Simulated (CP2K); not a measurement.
# MnBr2 (P-3m1) in CP2K: settings compared, part 3 of 3

CP2K 2026.2. Earlier steps stand in the parts before.

## 4. Band structure, r2SCAN, collinear spin, ferromagnetic start

Input file mnbr2_bands.inp:

```
&GLOBAL
  PROJECT mnbr2_bands
  RUN_TYPE ENERGY_FORCE
  PRINT_LEVEL LOW
&END GLOBAL
&FORCE_EVAL
  METHOD QS
  STRESS_TENSOR ANALYTICAL
  &DFT
    BASIS_SET_FILE_NAME BASIS_MOLOPT_UZH
    BASIS_SET_FILE_NAME BASIS_MOLOPT_UCL
    POTENTIAL_FILE_NAME POTENTIAL_UZH
    UKS T
    MULTIPLICITY 6
    &MGRID
      CUTOFF 750
      REL_CUTOFF 60
      NGRIDS 5
    &END MGRID
    &QS
      METHOD GPW
      EPS_DEFAULT 1.0E-10
    &END QS
    &KPOINTS
      SCHEME MONKHORST-PACK 8 8 5
      GAMMA_CENTERED T
      SYMMETRY T
      SYMMETRY_BACKEND SPGLIB
    &END KPOINTS
    &SCF
      SCF_GUESS ATOMIC
      EPS_SCF 1.0E-6
      MAX_SCF 150
      ADDED_MOS 15 20
      CHOLESKY OFF
      EPS_EIGVAL 1.0E-7
      &DIAGONALIZATION ON
        ALGORITHM STANDARD
      &END DIAGONALIZATION
      &MIXING ON
        METHOD PULAY_MIXING
        ALPHA 0.4
        BETA 1.5
        NBUFFER 6
      &END MIXING
      &SMEAR ON
        METHOD FERMI_DIRAC
        ELECTRONIC_TEMPERATURE [K] 580.226
      &END SMEAR
    &END SCF
    &XC
      &XC_FUNCTIONAL
        &MGGA_X_R2SCAN
        &END MGGA_X_R2SCAN
        &MGGA_C_R2SCAN
        &END MGGA_C_R2SCAN
      &END XC_FUNCTIONAL
    &END XC
    &PRINT
      &KPOINTS ON
      &END KPOINTS
      &MULLIKEN ON
      &END MULLIKEN
      &MO ON
        ENERGIES T
        OCCUPATION_NUMBERS T
        &EACH
          QS_SCF 0
        &END EACH
        ADD_LAST NUMERIC
      &END MO
      &BAND_STRUCTURE
        FILE_NAME bands.bs
        ADDED_MOS 4
        &KPOINT_SET
          UNITS B_VECTOR
          NPOINTS 8
          SPECIAL_POINT GAMMA 0.00000000 0.00000000 0.00000000
          SPECIAL_POINT M 0.50000000 0.00000000 0.00000000
          SPECIAL_POINT K 0.33333333 0.33333333 0.00000000
          SPECIAL_POINT GAMMA 0.00000000 0.00000000 0.00000000
          SPECIAL_POINT A 0.00000000 0.00000000 0.50000000
          SPECIAL_POINT L 0.50000000 0.00000000 0.50000000
          SPECIAL_POINT H 0.33333333 0.33333333 0.50000000
          SPECIAL_POINT A 0.00000000 0.00000000 0.50000000
        &END KPOINT_SET
        &KPOINT_SET
          UNITS B_VECTOR
          NPOINTS 8
          SPECIAL_POINT L 0.50000000 0.00000000 0.50000000
          SPECIAL_POINT M 0.50000000 0.00000000 0.00000000
        &END KPOINT_SET
        &KPOINT_SET
          UNITS B_VECTOR
          NPOINTS 8
          SPECIAL_POINT K 0.33333333 0.33333333 0.00000000
          SPECIAL_POINT H 0.33333333 0.33333333 0.50000000
        &END KPOINT_SET
      &END BAND_STRUCTURE
    &END PRINT
  &END DFT
  &SUBSYS
    &CELL
      ABC 3.8200000000 3.8200000000 6.1900000000
      ALPHA_BETA_GAMMA 90.0000000000 90.0000000000 119.9999999997
      PERIODIC XYZ
    &END CELL
    &COORD
      SCALED
      Br  0.6666666667 0.3333333333 0.7500000000
      Br  0.3333333333 0.6666666667 0.2500000000
      Mn  0.0000000000 0.0000000000 0.0000000000
    &END COORD
    &KIND Br
      BASIS_SET TZVP-MOLOPT-SCAN-GTH-q7
      POTENTIAL GTH-SCAN-q7
    &END KIND
    &KIND Mn
      BASIS_SET TZVP-MOLOPT-SR-GTH-q15
      POTENTIAL GTH-SCAN-q15
      MAGNETIZATION 4.0
    &END KIND
    &PRINT
      &ATOMIC_COORDINATES ON
      &END ATOMIC_COORDINATES
      &CELL ON
      &END CELL
    &END PRINT
  &END SUBSYS
  &PRINT
    &FORCES ON
    &END FORCES
    &STRESS_TENSOR ON
    &END STRESS_TENSOR
  &END PRINT
&END FORCE_EVAL
```

Potentials or basis: POTENTIAL_UZH Br GTH-SCAN-q7, Mn GTH-SCAN-q15; TZVP-MOLOPT-SCAN-GTH, TZVP-MOLOPT-SR-GTH basis.

Started as:

```bash
OMP_NUM_THREADS=1 cp2k.psmp -i mnbr2_bands.inp -o mnbr2_bands.out
```

mnbr2_bands.out:

```text

 CP2K| version string:                                       CP2K version 2026.2
 CP2K| Input file name                                           mnbr2_bands.inp

 GLOBAL| Force Environment number                                              1
 GLOBAL| Basis set file name                                    BASIS_MOLOPT_UZH
 GLOBAL| Potential file name                                       POTENTIAL_UZH
 GLOBAL| MM Potential file name                                     MM_POTENTIAL
 GLOBAL| Coordinate file name                                      __STD_INPUT__
 GLOBAL| Method name                                                        CP2K
 GLOBAL| Project name                                                mnbr2_bands
 GLOBAL| Run type                                                   ENERGY_FORCE
 GLOBAL| FFT library                                                       FFTW3
[... 5 lines left out ...]
 GLOBAL| Global print level                                                  LOW
 GLOBAL| Total number of message passing processes                             1
 GLOBAL| Number of threads for this process                                    1
 GLOBAL| CPU model name                                                  UNKNOWN

 CELL| Volume [angstrom^3]:                                            78.225439
 CELL| Vector a [angstrom]:       3.820     0.000     0.000   |a| =     3.820000
 CELL| Vector b [angstrom]:      -1.910     3.308     0.000   |b| =     3.820000
 CELL| Vector c [angstrom]:       0.000     0.000     6.190   |c| =     6.190000
 CELL| Angle (b,c), alpha [degree]:                                    90.000000
 CELL| Angle (a,c), beta  [degree]:                                    90.000000
 CELL| Angle (a,b), gamma [degree]:                                   120.000000
 CELL| Numerically orthorhombic:                                              NO
 CELL| Periodicity                                                           XYZ

 CELL_REF| Volume [angstrom^3]:                                        78.225439
 CELL_REF| Vector a [angstrom     3.820     0.000     0.000   |a| =     3.820000
 CELL_REF| Vector b [angstrom    -1.910     3.308     0.000   |b| =     3.820000
 CELL_REF| Vector c [angstrom     0.000     0.000     6.190   |c| =     6.190000
 CELL_REF| Angle (b,c), alpha [degree]:                                90.000000
 CELL_REF| Angle (a,c), beta  [degree]:                                90.000000
 CELL_REF| Angle (a,b), gamma [degree]:                               120.000000
 CELL_REF| Numerically orthorhombic:                                          NO
 CELL_REF| Periodicity                                                       XYZ
[... 9 lines left out ...]
 TOTAL NUMBERS AND MAXIMUM NUMBERS

  Total number of            - Atomic kinds:                                   2
                             - Atoms:                                          3
                             - Shell sets:                                     3
                             - Shells:                                        25
                             - Primitive Cartesian functions:                 14
                             - Cartesian basis functions:                     77
                             - Spherical basis functions:                     69

  Maximum angular momentum of- Orbital basis functions:                        3
                             - Local part of the GTH pseudopotential:          2
                             - Non-local part of the GTH pseudopotential:      4

 MODULE QUICKSTEP: ATOMIC COORDINATES IN ANGSTROM

   Atom Kind Element         X             Y             Z       Z(eff)     Mass
      1    1 Br   35      1.910000      1.102739      4.642500   7.0000  79.9040
      2    1 Br   35     -0.000000      2.205478      1.547500   7.0000  79.9040
      3    2 Mn   25      0.000000      0.000000      0.000000  15.0000  54.9380

[... 110 lines left out ...]
    11 Pulay/Diag. 0.40E+00    5.6     0.00080402      -130.5108083235 -5.80E-03
    12 Pulay/Diag. 0.40E+00    5.6     0.00012249      -130.5105699610  2.38E-04
    13 Pulay/Diag. 0.40E+00    5.6     0.00005180      -130.5080985222  2.47E-03
    14 Pulay/Diag. 0.40E+00    5.6     0.00007043      -130.5079078674  1.91E-04
    15 Pulay/Diag. 0.40E+00    5.6     0.00000955      -130.5085132982 -6.05E-04
    16 Pulay/Diag. 0.40E+00    5.6     0.00000686      -130.5082463808  2.67E-04
    17 Pulay/Diag. 0.40E+00    5.6     0.00000289      -130.5081309062  1.15E-04
    18 Pulay/Diag. 0.40E+00    5.6     0.00000284      -130.5081093377  2.16E-05
    19 Pulay/Diag. 0.40E+00    5.7     0.00000046      -130.5081104791 -1.14E-06

  *** SCF run converged in    19 steps ***

  Electronic density on regular grids:        -28.9999999911        0.0000000089
  Core density on regular grids:               28.9999999976       -0.0000000024
  Total charge density on r-space grids:        0.0000000065
  Total charge density g-space grids:           0.0000000065

  Overlap energy of the core charge distribution:               0.00000000000001
  Self energy of the core charge distribution:               -229.56828552240461
  Core Hamiltonian energy:                                     61.14709681394341
  Hartree energy:                                              54.90629590827220
  Exchange-correlation energy:                                -16.99321767889520
  Electronic entropic energy:                                  -0.00000000000001
  Fermi energy:                                                 0.16682189589651

  Total energy:                                              -130.50811047908417
  Total energy (extrapolated to T->0):                       -130.50811047908417

 MO| ALPHA EIGENVALUES AND OCCUPATION NUMBERS FOR K POINT 1
 MO|
 MO|  Index      Eigenvalue [a.u.]        Eigenvalue [eV]             Occupation
 MO|      1              -3.004381             -81.753357               1.000000
 MO|      2              -1.808851             -49.221338               1.000000
 MO|      3              -1.808791             -49.219706               1.000000
 MO|      4              -1.808491             -49.211545               1.000000
 MO|      5              -0.431956             -11.754109               1.000000
 MO|      6              -0.431277             -11.735634               1.000000
[... 531 lines left out ...]
 MO|     31               0.850899              23.154151               0.000000
 MO|     32               0.900146              24.494232               0.000000
 MO| Sum:                                                              12.000000
 MO| E(Fermi):            0.166822 a.u.          4.539455 eV
 MO| Band gap:            0.188378 a.u.          5.126027 eV

 [... the levels of further k-points ...]

  Integrated spin density:                                          4.9999999914
  Integrated absolute spin density:                                 5.0031000943

 !-----------------------------------------------------------------------------!
                     Mulliken Population Analysis

 #  Atom  Element  Kind  Atomic population (alpha,beta) Net charge  Spin moment
       1     Br       1         3.646182     3.563573    -0.209755     0.082609
       2     Br       1         3.646182     3.563573    -0.209755     0.082609
       3     Mn       2         9.707636     4.872854     0.419510     4.834782
 # Total charge and spin       17.000000    12.000000    -0.000000     5.000000

 !-----------------------------------------------------------------------------!

 KPOINTS| Band Structure Calculation
 KPOINTS| Number of k-point sets                                               3
 KPOINTS| Number of added MOs/bands                                            4
 KPOINTS| Number of k-points in set    1                                      57
 KPOINTS| In units of b-vector [2pi/Bohr]
 KPOINTS| Special point     1       GAMMA     0.000000     0.000000     0.000000
 KPOINTS| Special point     2           M     0.500000     0.000000     0.000000
 KPOINTS| Special point     3           K     0.333333     0.333333     0.000000
 KPOINTS| Special point     4       GAMMA     0.000000     0.000000     0.000000
 KPOINTS| Special point     5           A     0.000000     0.000000     0.500000
 KPOINTS| Special point     6           L     0.500000     0.000000     0.500000
 KPOINTS| Special point     7           H     0.333333     0.333333     0.500000
 KPOINTS| Special point     8           A     0.000000     0.000000     0.500000
 KPOINTS| Number of k-points in set    2                                       9
 KPOINTS| In units of b-vector [2pi/Bohr]
 KPOINTS| Special point     1           L     0.500000     0.000000     0.500000
 KPOINTS| Special point     2           M     0.500000     0.000000     0.000000
 KPOINTS| Number of k-points in set    3                                       9
 KPOINTS| In units of b-vector [2pi/Bohr]
 KPOINTS| Special point     1           K     0.333333     0.333333     0.000000
 KPOINTS| Special point     2           H     0.333333     0.333333     0.500000

 ENERGY| Total FORCE_EVAL ( QS ) energy [hartree]           -130.508125449183296

 FORCES| Atomic forces [hartree/bohr]
 FORCES|   Atom     x               y               z               |f|
 FORCES|      1 -4.55251521E-10  2.30963524E-10  3.33330142E-03   3.33330142E-03
 FORCES|      2  4.55316620E-10 -2.30958514E-10 -3.33330142E-03   3.33330142E-03
 FORCES|      3 -1.93356505E-14  1.12021484E-14  2.64936744E-14   3.46593464E-14
 FORCES| Sum     4.57631514E-14  1.62119597E-14  2.24413603E-14
 FORCES| Total atomic force                                       5.34855898E-14

 STRESS| Analytical stress tensor [bar]
 STRESS|                        x                   y                   z
 STRESS|      x        8.25198866324E+03  -9.18254981839E-01   4.28922100723E-03
 STRESS|      y       -9.18254981839E-01   8.25092850727E+03  -2.60163698571E-03
 STRESS|      z        4.28922100723E-03  -2.60163698571E-03   1.38719987275E+03
 STRESS| 1/3 Trace                                             5.96337234775E+03
 STRESS| Determinant                                           9.44496779941E+10

 STRESS| Eigenvectors and eigenvalues of the analytical stress tensor [bar]
 STRESS|                        1                   2                   3
 STRESS| Eigenvalues   1.38719987275E+03   8.25039831412E+03   8.25251885640E+03
 STRESS|      x          -0.000000624764      0.500027152923      0.866009726469
 STRESS|      y           0.000000378958      0.866009726470     -0.500027152923
 STRESS|      z           1.000000000000     -0.000000015782      0.000000730541
```

Run time: 2.2 min. Hardware: 1 thread of Arm Neoverse V1, shared host; peak memory 0.62 GiB.

Results:

```yaml
Free_energy: -3551.3067 eV
Pressure: 0.6 GPa
Largest_force: 0.171 eV/Å
Net_moment: 5.00 μB per cell
Absolute_moment: 5.00 μB per cell
Site_moments: Br +0.08; Mn +4.83 μB
Mulliken_charges: Br -0.21; Mn +0.42 e
```

Forces in eV/Å, atoms in the order of the input:
```
Br   0.000  0.000  0.171
Br   0.000  0.000 -0.171
Mn   0.000  0.000  0.000
```

Stress tensor (GPa, compression positive):
```
0.83 0.00 0.00
0.00 0.83 0.00
0.00 0.00 0.14
```

Caveat: Mulliken charges move with the basis; the cell's inner coordinates are idealised or old, which leaves forces on the atoms; the basis of atomic orbitals isn't converged, which shifts pressures, moduli and gaps.

## 5. Summary

| level | potentials or basis | smearing | EPS_DEFAULT | NGRIDS | points a segment of the path (NPOINTS) | bands added on the path | CUTOFF of the grids | pressure (GPa) | moment (μB) | largest force (eV/Å) |
| --- | --- | --- | --- | --- | --- | --- | --- | --- | --- | --- |
| PBEsol | POTENTIAL_UZH Br GTH-PBE-q7; GTH_POTENTIALS Mn GTH-PBE-q15; TZVP-MOLOPT-PBE-GTH, TZVP-MOLOPT-SR-GTH basis | fermi-dirac 0.01 eV | 1.0E-10 | 4 | 10 | 2 | 500 Ry | -1.0 | 5.00 | 0.31 |
| LDA | GTH_POTENTIALS Br GTH-PADE-q7, Mn GTH-PADE-q15; TZVP-MOLOPT-PBE-GTH, TZVP-MOLOPT-SR-GTH basis | fermi-dirac 0.05 eV | 1.0E-9 | 4 | 6 | 2 | 500 Ry | -3.3 | 5.00 | 0.52 |
| r2SCAN | POTENTIAL_UZH Br GTH-SCAN-q7, Mn GTH-SCAN-q15; TZVP-MOLOPT-SCAN-GTH, TZVP-MOLOPT-SR-GTH basis | fermi-dirac 0.05 eV | 1.0E-10 | 5 | 8 | 4 | 750 Ry | 0.6 | 5.00 | 0.17 |

Alike in all rows: task band structure; spin collinear, ferromagnetic start; cell as given; k mesh 8 × 8 × 5.

Caveats: the cell's inner coordinates are idealised or old, which leaves forces on the atoms; the basis of atomic orbitals isn't converged, which shifts pressures, moduli and gaps; the potentials were made for another functional, which shifts forces and pressure (some runs); this functional lacks dispersion, which binds the layers, so the pressure and a relaxed spacing across them are unreliable (some runs).

Total energies depend on the potentials used, so only differences within one code and one set of settings carry meaning.
